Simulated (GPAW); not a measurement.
The system is MgZnO2.

```
Zn Mg O
1.0
     3.30570    0.00000    0.00000
    -1.65285    2.86282    0.00000
     0.00000    0.00000    5.20910
Zn Mg O
1 1 2
Direct
  0.66667 0.33333 0.00318
  0.33333 0.66667 0.49674
  0.66667 0.33333 0.38934
  0.33333 0.66667 0.88273
```

The cell comes from a database or a generator and needn't be the stable form of this composition.

Base run:

* Program: GPAW 26.7.0
* Functional: PBEsol
* Potentials or basis: PAW data sets generated in the run's folder for this functional
* Cutoff: 800 eV
* Basis: pw
* k mesh: 8 × 8 × 4
* Occupations: fermi-dirac, width 0.05 eV
* Spin: no spin polarisation

Its results: band gap on the k mesh 1.62 eV, direct; pressure -4.8 GPa; largest force 0.194 eV/Å.

**Question.** The run is repeated on the same cell with these changes: functional from PBEsol to LDA; potentials or basis from PAW data sets generated in the run's folder for this functional to the program's PAW data sets (release 1.2.1) made for this functional. What comes out?

**Answer.** Band gap on the k mesh 1.64 eV, direct; pressure -10.2 GPa; largest force 0.301 eV/Å.

Wall-clock times with 4 atoms in the input: PBEsol band structure, 2.8 min; LDA band structure, 2.8 min. They ran on one thread of AMD EPYC 7R43 (Zen 3). This isn't a like-for-like benchmark. The hosts were shared with other jobs.
